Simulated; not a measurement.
## AuCN: what changed settings do

The reference input for the program (plane-wave DFT with PAW):

```yaml
crystal:
  lattice:
    - [3.661579871, 0.0, 0.0]
    - [-1.8307899355, 3.1710211862, 0.0]
    - [0.0, 0.0, 5.113458]
  atoms:
    - { symbol: C, position: [0.0, 0.0, 0.39928] }
    - { symbol: Au, position: [0.0, 0.0, 0.019144] }
    - { symbol: "N", position: [0.0, 0.0, 0.627577] }
basis:
  ecutwfc: 420
kpoints:
  mp_grid: { grid: [6, 6, 4] }
hamiltonian:
  xc: pbe
scf:
  occupations: { method: gaussian, width: 0.1 }
output:
  forces: true
  stress: true
  eigenvalues: true
```

Command:

```bash
dft run input.yaml --threads 1 --pin off --max-ram 1331MiB --backend cpu --events-out ev --progress --plain --runs-dir out
```

The run converges in 7 SCF iterations on 21 irreducible k-points: pressure -0.92 GPa, largest force 0.195 eV/Å, gap on the sampled k-points 1.85 eV.

The inputs are trials, many of them unsound on purpose. Their numbers show the effect of the settings and aren't properties of the material. Each trial's input is given as a difference from the reference's; energies are extrapolated to zero smearing where there is one, and pressure is positive in compression. Charged cells sit in a uniform background, and their pressures hang on that convention.

Problem. Trial 1:

```diff
 hamiltonian:
+  hubbard:
+    sites: [{ species: Au, l: d, u_eff: 0.51 }]
+    projectors: ortho-atomic
```

How does this run end?

Solution. The run converges in 9 SCF iterations on 21 irreducible k-points: pressure -0.68 GPa, largest force 0.315 eV/Å, gap on the sampled k-points 1.90 eV. Under a U the state reached may not be the lowest.

Problem. Trial 2:

```diff
 basis:
-  ecutwfc: 420
+  ecutwfc: "0.4 keV"
 scf:
-  occupations: { method: gaussian, width: 0.1 }
+  occupations: { method: fixed }
+  mixing: { algorithm: broyden, beta: 0.34, ndim: 2, q_tf: 1.1 }
+  initial_density: { chi_scale: 0, normalization: atom }
+  max_iter: 82
```

What does the program give?

Solution. The program refuses the input:

```text
Error: YAML parse error: error: line 11 column 12: unknown unit factor `keV`
```

Next try, with these keys changed back:

```diff
 basis:
-  ecutwfc: "0.4 keV"
+  ecutwfc: 420
```

The run converges in 13 SCF iterations on 21 irreducible k-points: the reference's energy to 0.01 meV per atom, pressure -0.92 GPa, largest force 0.195 eV/Å, gap on the sampled k-points 1.85 eV.

Problem. Trial 3:

```diff
 kpoints:
-  mp_grid: { grid: [6, 6, 4] }
+  mp_grid: { grid: [6, 6, 4], shift: [0.86, 0.07, 0.14] }
 hamiltonian:
+  dispersion: d3bjatm
 scf:
-  occupations: { method: gaussian, width: 0.1 }
+  occupations: { method: tetrahedron }
```

How does this run end?

Solution. The run converges in 7 SCF iterations on 84 irreducible k-points: pressure -2.48 GPa, largest force 0.190 eV/Å, gap on the sampled k-points 1.90 eV. It warns that the printed bands weren't solved further after the SCF; that the mesh lowers the symmetry; that forces and stress under tetrahedra may miss the energy's slope.

Problem. Trial 4:

```diff
 crystal:
   lattice:
-    - [3.661579871, 0.0, 0.0]
-    - [-1.8307899355, 3.1710211862, 0.0]
-    - [0.0, 0.0, 5.113458]
+    - [4.0666990505, 0.0, 0.0]
+    - [-2.0333495253, 3.5218646873, 0.0]
+    - [0.0, 0.0, 5.6792137619]
+  symmetry: { detect: true }
+total_charge: -0.5
 basis:
-  ecutwfc: 420
+  ecutwfc: 60
 kpoints:
-  mp_grid: { grid: [6, 6, 4] }
+  mp_grid: { grid: [4, 4] }
+  band_path: { path: [VBM, CBM], npoints: 5 }
 scf:
+  max_iter: 100
```

What happens?

Solution. The program refuses the input:

```text
Error: YAML parse error: error: line 15 column 14: invalid length 2, expected an array of length 3
```

Next try, with these keys changed back:

```diff
 kpoints:
-  mp_grid: { grid: [4, 4] }
+  mp_grid: { grid: [6, 6, 4] }
```

The run converges in 10 SCF iterations on 21 irreducible k-points: pressure 0.15 GPa (with the neutralising background of the charged cell) (unreliable at so low a cutoff), largest force 34.572 eV/Å (unreliable too), no gap. It warns that the cutoff lies under the recommended one, 420 eV for these potentials.

Problem. Trial 5 (volume scaled):

```diff
 crystal:
   lattice:
-    - [3.661579871, 0.0, 0.0]
-    - [-1.8307899355, 3.1710211862, 0.0]
-    - [0.0, 0.0, 5.113458]
+    - [3.8583101241, 0.0, 0.0]
+    - [-1.9291550621, 3.3413945832, 0.0]
+    - [0.0, 0.0, 5.3881951141]
-basis:
-  ecutwfc: 420
+basis: {}
 kpoints:
-  mp_grid: { grid: [6, 6, 4] }
+  mp_grid: { grid: [3, 3, 1] }
 hamiltonian:
-  xc: pbe
+  xc: revpbe
 scf:
-  occupations: { method: gaussian, width: 0.1 }
+  occupations: { method: fixed, width: 0.1 }
+  max_iter: 60
```

What happens?

Solution. The run converges in 8 SCF iterations on 3 irreducible k-points: pressure -14.69 GPa, largest force 0.713 eV/Å, gap on the sampled k-points 5.21 eV. It warns that the smearing width isn't read. Forces of revPBE on these PAW sets can be off by 10 %.

Problem. Trial 6:

```diff
 kpoints:
-  mp_grid: { grid: [6, 6, 4] }
+  mp_grid: { grid: [3, 3, 2] }
 scf:
+  n_extra_bands: 2
+  algorithm: density_mixing
+  max_iter: 62
+magnetization:
+  spin_polarized: true
```

What does the program give?

Solution. The run converges in 12 SCF iterations on 6 irreducible k-points: energy 19.9 meV per atom above the reference, pressure -1.01 GPa, largest force 0.901 eV/Å, gap on the sampled k-points 2.97 eV, cell moment 0.00 μB. It warns that no starting moments were given.

Problem. Trial 7:

```diff
 crystal:
   lattice:
-    - [3.661579871, 0.0, 0.0]
-    - [-1.8307899355, 3.1710211862, 0.0]
-    - [0.0, 0.0, 5.113458]
+    - [-1.8307899355, 3.1710211862, 0.0]
+    - [3.661579871, 0.0, 0.0]
+    - [0.0, 0.0, 5.113458]
 basis:
+  ecutrho_ratio: 2.5
 kpoints:
+  band_path: { path: [[0, 0, 0], [0.5, 0, 0], [0.5, 0.5, 0.5]], npoints: 4 }
 scf:
+  eigensolver: { kind: davidson, full_accuracy: true }
+  max_iter: 65
```

What does the program give?

Solution. The program refuses the input:

```text
Error: YAML parse error: error: line 12 column 18: invalid u32
```

Next try, with these keys changed back:

```diff
 basis:
-  ecutrho_ratio: 2.5
```

The run converges in 7 SCF iterations on 21 irreducible k-points: the reference's energy to 0.01 meV per atom, pressure -0.92 GPa, largest force 0.195 eV/Å, gap on the sampled k-points 1.85 eV.

Problem. Trial 8 (atoms moved):

```diff
 crystal:
   atoms:
-    - { symbol: C, position: [0.0, 0.0, 0.39928] }
-    - { symbol: Au, position: [0.0, 0.0, 0.019144] }
-    - { symbol: "N", position: [0.0, 0.0, 0.627577] }
+    - { symbol: C, position: [0.0088742617, -0.0347974691, 0.3322469418] }
+    - { symbol: Au, position: [0.0723343031, 0.0537766943, -0.0198687781] }
+    - { symbol: "N", position: [0.1058151813, 0.0763885733, 0.6446144292] }
 scf:
-  occupations: { method: gaussian, width: 0.1 }
+  occupations: { method: fixed }
+  max_iter: 300
```

How does this run end?

Solution. The run converges in 9 SCF iterations on 76 irreducible k-points: energy 1.88 eV per atom above the reference, pressure -0.09 GPa, largest force 16.351 eV/Å, no gap. It warns that bands overlap at the filling; that the bands looked metallic on the way.